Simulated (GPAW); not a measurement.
The system is Cu.

```
Cu
1.0
     0.00000    1.80750    1.80750
     1.80750    0.00000    1.80750
     1.80750    1.80750    0.00000
Cu
1
Direct
  0.00000 0.00000 0.00000
```

```yaml
Program: GPAW 26.7.0
Task: relaxation of cell and atoms
Functional: PBEsol
Dispersion: D4
Potentials_or_basis: PAW data sets generated in the run's folder for this functional
Cutoff: 600 eV
Basis: pw
k_mesh: 13 × 13 × 13
Occupations: fermi-dirac, width 0.05 eV
Spin: no spin polarisation
```

At the start: pressure -8.7 GPa; volume 11.81 Å³/atom.

Question: How do energy, volume and symmetry change on relaxing?

Answer: Over 4 steps the energy falls by 17.6 meV/atom and the volume is 11.17 Å³/atom (-5.4 %); space group Fm-3m (No. 225, to 0.05 Å).

The path:
| step | energy change (eV) | largest force (eV/Å) | pressure (GPa) | volume (Å³) |
| --- | --- | --- | --- | --- |
| 1 | 0.0000 | 0.0000 | -8.70 | 11.81 |
| 2 | -0.0131 | 0.0000 | -4.76 | 11.49 |
| 3 | -0.0175 | 0.0000 | 0.47 | 11.14 |
| 4 | -0.0176 | 0.0000 | -0.02 | 11.17 |

Final structure:
```
Cu
1.0
     0.00000    1.77407    1.77407
     1.77407    0.00000    1.77407
     1.77407    1.77407    0.00000
Cu
1
Direct
  0.00000 0.00000 0.00000
```

Caveat: with this Cu data set, volumes or pressures lay over 1.5 % or 2 GPa off other programs in two to four cells of ten; the real-space grid changes only in steps as the cell moves; pairwise dispersion overbinds metals, which lowers pressure and volume.

The PBEsol+D4 cell relaxation behind this needed 21 s of wall time on one thread of AMD EPYC 9R45 (Zen 5). The host was shared with other jobs.
